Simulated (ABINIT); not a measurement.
# Cu3Sn (Fm-3m) in ABINIT: reference runs

Aim: a first look at Cu3Sn with PBEsol, on the cell as given.

Everything below comes from runs of ABINIT 10.8.3 (patched build). Logs are shortened: lines on timing, memory, paths and dates and some standing lists are left out, and cuts for length are marked. The log counts tension as positive stress, the text compression.

## (1) Starting point

It takes space group Fm-3m (No. 225, cubic). Conventional cell: a = 6.166 Å, b = 6.166 Å, c = 6.166 Å, α = 90.00°, β = 90.00°, γ = 90.00°. Sn (site symmetry m-3m) has 8 Cu at 2.67 Å as nearest neighbours. Around Cu (site symmetry -43m) lie 4 Sn at 2.67 Å and 4 Cu at 2.67 Å. Cu (site symmetry m-3m) has 8 Cu at 2.67 Å as nearest neighbours.

The cell comes from a database or a generator and needn't be the stable form of this composition.

## (2) Single point, PBEsol

run.abi

```
# Pseudopotentials
pp_dirpath "./"
pseudos "Sn.upf, Cu.upf"

# Structure
acell 4.3600557681 4.3600557681 4.3600557681 Angstrom
rprim
     0.0000000000     0.7071067812     0.7071067812
     0.7071067812     0.0000000000     0.7071067812
     0.7071067812     0.7071067812     0.0000000000
ntypat 2
znucl 50 29
natom 4
typat 1 2 2 2
xred
     0.0000000000     0.0000000000     0.0000000000
     0.2500000000     0.2500000000     0.2500000000
     0.7500000000     0.7500000000     0.7500000000
     0.5000000000     0.5000000000     0.5000000000

# Plane-wave basis
ecut 46.0

# k points
kptopt 1
ngkpt 8 8 8
nshiftk 1
shiftk 0.0 0.0 0.0

# Exchange and correlation
ixc -116133

# Bands and occupations
nband 43
occopt 3
tsmear 0.05 eV

# SCF cycle
nstep 100
tolvrs 1.0e-10

# Output
iomode 3
prtwf 0
prtden 0
prteig 0
prtebands 0
enunit 2
```

Potentials or basis: PseudoDojo NC SR PBEsol v0.4.1 standard.

Command:

```bash
$ mpirun --bind-to none -np 4 abinit run.abi > log 2>&1
```

run.abo:

```text
.Version 10.8.3 of ABINIT
 Symmetries : space group Fm -3 m (#225); Bravais cF (face-center cubic)
================================================================================
 Values of the parameters that define the memory need of the present run
     intxc =       0    ionmov =       0      iscf =       7    lmnmax =       6
     lnmax =       6     mgfft =      54  mpssoang =       3    mqgrid =    3001
     natom =       4  nloc_mem =       1    nspden =       1   nspinor =       1
    nsppol =       1      nsym =      48    n1xccc =    2501    ntypat =       2
    occopt =       3   xclevel =       2
       mpw =        5942          nfft =      157464          nkpt =          29
================================================================================
================================================================================

--------------------------------------------------------------------------------
------------- Echo of variables that govern the present computation ------------
--------------------------------------------------------------------------------
 -outvars: echo values of preprocessed input variables --------
            acell      8.2393112954E+00  8.2393112954E+00  8.2393112954E+00 Bohr
              amu      1.18710000E+02  6.35460000E+01
             ecut      4.60000000E+01 Hartree
           enunit           2
              ixc     -116133
         kptrlatt        8    0    0      0    8    0      0    0    8
          kptrlen      6.59144904E+01
            natom           4
            nband          43
            ngfft          54      54      54
             nkpt          29
            nstep         100
             nsym          48
           ntypat           2
           occopt           3
           prtden           0
        prtebands           0
           prteig           0
            prtwf           0
            rprim      0.0000000000E+00  7.0710678120E-01  7.0710678120E-01
                       7.0710678120E-01  0.0000000000E+00  7.0710678120E-01
                       7.0710678120E-01  7.0710678120E-01  0.0000000000E+00
          spgroup         225
           tolvrs      1.00000000E-10
           tsmear      1.83746611E-03 Hartree
            typat      1  2  2  2
           xangst      0.0000000000E+00  0.0000000000E+00  0.0000000000E+00
                       1.5415125000E+00  1.5415125000E+00  1.5415125000E+00
                       4.6245375001E+00  4.6245375001E+00  4.6245375001E+00
                       3.0830250000E+00  3.0830250000E+00  3.0830250000E+00
[... 149 lines left out ...]
    3     -0.00000000000000     0.00000000000000     0.00000000000000
    4     -0.00000000000000     0.00000000000000     0.00000000000000
 frms,max,avg= 7.9859879E-29 1.8567045E-28   0.000E+00  0.000E+00  0.000E+00 e/A
 length scales=  8.239311295393  8.239311295393  8.239311295393 bohr
              =  4.360055768100  4.360055768100  4.360055768100 angstroms
 Fermi (or HOMO) energy (hartree) =   0.34798   Average Vxc (hartree)=  -0.47067
 Eigenvalues (hartree) for nkpt=  29  k points:
 kpt#   1, nband= 43, wtk=  0.00195, kpt=  0.0000  0.0000  0.0000 (reduced coord)
  -3.80056   -3.80054   -3.78529   -2.24103   -2.24103   -2.24103   -2.24088   -2.24088
  -2.24088   -2.22562   -2.22562   -2.22562   -0.44953   -0.44953   -0.44953   -0.44776
  -0.44776   -0.06975    0.17951    0.17951    0.17951    0.19170    0.19170    0.21685
   0.21685    0.21685    0.24546    0.24546    0.24546    0.24750    0.24750    0.25533
   0.25533    0.39399    0.42782    0.42782    0.42782    0.46917    0.46917    0.46917
   0.49162    0.53318    0.53318
      occupation numbers for kpt#   1
   2.00000    2.00000    2.00000    2.00000    2.00000    2.00000    2.00000    2.00000
   2.00000    2.00000    2.00000    2.00000    2.00000    2.00000    2.00000    2.00000
   2.00000    2.00000    2.00000    2.00000    2.00000    2.00000    2.00000    2.00000
   2.00000    2.00000    2.00000    2.00000    2.00000    2.00000    2.00000    2.00000
   2.00000    0.00000    0.00000    0.00000    0.00000    0.00000    0.00000    0.00000
   0.00000    0.00000    0.00000
 prteigrs : prtvol=0 or 1, do not print more k-points.

 Fermi (or HOMO) energy (eV) =   9.46907   Average Vxc (eV)= -12.80770
 Eigenvalues (   eV  ) for nkpt=  29  k points:
 kpt#   1, nband= 43, wtk=  0.00195, kpt=  0.0000  0.0000  0.0000 (reduced coord)
-103.41860 -103.41783 -103.00303  -60.98149  -60.98149  -60.98149  -60.97732  -60.97732
 -60.97732  -60.56209  -60.56209  -60.56209  -12.23226  -12.23226  -12.23226  -12.18416
 -12.18416   -1.89792    4.88469    4.88469    4.88469    5.21651    5.21651    5.90071
   5.90071    5.90071    6.67921    6.67921    6.67921    6.73490    6.73490    6.94802
   6.94802   10.72105   11.64158   11.64158   11.64158   12.76682   12.76682   12.76682
  13.37771   14.50844   14.50844
 prteigrs : prtvol=0 or 1, do not print more k-points.

--- !EnergyTerms
iteration_state     : {dtset: 1, }
comment             : Components of total free energy in Hartree
kinetic             :  3.08114295305764E+02
hartree             :  2.01621054172484E+02
xc                  : -9.11947408885303E+01
Ewald energy        : -3.96571550797546E+02
psp_core            :  1.74758763639412E+01
local_psp           : -5.63745542196315E+02
non_local_psp       : -1.22693396584504E+02
internal            : -6.46994004624707E+02
'-kT*entropy'       : -3.68497217995716E-04
total_energy        : -6.46994373121925E+02
total_energy_eV     : -1.76056137859971E+04
band_energy         : -5.96544893952677E+01
...

 Cartesian components of stress tensor (hartree/bohr^3)
  sigma(1 1)=  2.02750870E-04  sigma(3 2)=  0.00000000E+00
  sigma(2 2)=  2.02750870E-04  sigma(3 1)=  0.00000000E+00
  sigma(3 3)=  2.02750870E-04  sigma(2 1)=  0.00000000E+00

-Cartesian components of stress tensor (GPa)         [Pressure= -5.9651E+00 GPa]
- sigma(1 1)=  5.96513655E+00  sigma(3 2)=  0.00000000E+00
- sigma(2 2)=  5.96513655E+00  sigma(3 1)=  0.00000000E+00
- sigma(3 3)=  5.96513655E+00  sigma(2 1)=  0.00000000E+00

== END DATASET(S) ==============================================================
================================================================================

 -outvars: echo values of variables after computation  --------
            acell      8.2393112954E+00  8.2393112954E+00  8.2393112954E+00 Bohr
           etotal     -6.4699437312E+02
            fcart     -7.2214306979E-31  5.4160730234E-31  1.8053576745E-31
                       3.6107153490E-30 -1.6248219070E-30 -1.9858934419E-30
                      -2.1664292094E-30  5.4160730234E-31  1.6248219070E-30
                      -7.2214306979E-31  5.4160730234E-31  1.8053576745E-31
            rprim      0.0000000000E+00  7.0710678120E-01  7.0710678120E-01
                       7.0710678120E-01  0.0000000000E+00  7.0710678120E-01
                       7.0710678120E-01  7.0710678120E-01  0.0000000000E+00
           strten      2.0275087041E-04  2.0275087041E-04  2.0275087041E-04
                       0.0000000000E+00  0.0000000000E+00  0.0000000000E+00
           xangst      0.0000000000E+00  0.0000000000E+00  0.0000000000E+00
                       1.5415125000E+00  1.5415125000E+00  1.5415125000E+00
                       4.6245375001E+00  4.6245375001E+00  4.6245375001E+00
                       3.0830250000E+00  3.0830250000E+00  3.0830250000E+00
             xred      0.0000000000E+00  0.0000000000E+00  0.0000000000E+00
                       2.5000000000E-01  2.5000000000E-01  2.5000000000E-01
                       7.5000000000E-01  7.5000000000E-01  7.5000000000E-01
                       5.0000000000E-01  5.0000000000E-01  5.0000000000E-01
 Calculation completed.
```

Wall time 2.4 min (4 MPI ranks of Arm Neoverse V1, shared host); peak memory 0.48 GiB.

What came out:

```
Free energy                                           : -17605.6138 eV
Pressure                                              : -6.0 GPa
Band gap on the k mesh                                : none (metal or under the smearing width)
Valence electrons inside the program's atomic spheres : Sn 10.54; Cu 17.33, 17.29
```

Levels at points of the mesh, in eV from the Fermi level:
```csv
k point,band 33,band 34,band 35,band 36,band 37,band 38,band 39,band 40
"(0.00, 0.00, 0.00)",-2.52,1.25,2.17,2.17,2.17,3.30,3.30,3.30
"(0.50, 0.00, 0.00)",-2.53,-2.37,1.19,1.23,1.23,2.20,2.20,3.43
"(0.50, 0.50, 0.00)",-2.50,-2.47,-2.43,-2.43,0.35,1.12,9.30,9.30
```
